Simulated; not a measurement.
CaMg₂Bi₂: what symmetry allows forces and stress to be

```
CELL_PARAMETERS angstrom
4.73000 0.00000 0.00000
-2.36500 4.09630 0.00000
0.00000 0.00000 7.68000
ATOMIC_POSITIONS crystal
Ca 0.03171 0.00000 0.00000
Mg 0.33333 0.66667 0.62990
Mg 0.66667 0.33333 0.37010
Bi 0.33333 0.66667 0.24220
Bi 0.66667 0.33333 0.75780
```

Computed with DFT PBE, scalar-relativistic, plane waves, PAW.

Settings: cutoff 420 eV, Γ-centred mesh 9×9×6 on the computed 5-atom cell, Gaussian smearing of 0.05 eV; no spin polarisation.

This distorted cell has space group C2, with 2 operations.

Without a calculation: in which directions can each atom feel a force?

A force must be left unchanged by every operation that keeps its atom in place, so it lies in the space that those operations leave fixed. Atoms that the group maps onto each other feel forces of one size.
```
atom site symmetry operations at the site equivalent to atom allowed force (Cartesian)
 Ca1              2                       2                   1   along (1.00, 0.00, 0.00)
 Mg2              1                       1                   2              any direction
 Mg3              1                       1                   2              any direction
 Bi4              1                       1                   4              any direction
 Bi5              1                       1                   4              any direction
```

That leaves 7 independent force components of 15, tied by 1 condition that the forces sum to zero, so 6 remain. A relaxation in this cell that keeps the symmetry moves the atoms in these directions alone.

And the stress tensor?

It must be invariant under the point group, which leaves 4 independent components: xz, xy vanish.

Do the computed values obey this?

Yes. Forces (eV/Å):
```
Ca1 -0.349  0.000  0.000
Mg2  0.015 -0.005 -0.056
Mg3  0.015  0.005  0.056
Bi4  0.160 -0.026 -0.122
Bi5  0.160  0.026  0.122
```

Stress (GPa, compression positive, xx yy zz yz xz xy): 1.58 1.50 1.23 -0.09 0.00 0.00. The program imposes the same operations on density, forces and stress, so this confirms the analysis and is no independent test of the calculation.

Spin–orbit coupling is left out, which can shift energies with elements as heavy as these.

Cost: 1 run of about 0.7 core-minutes, on Intel Xeon Platinum 8488C (Sapphire Rapids) (shared hosts).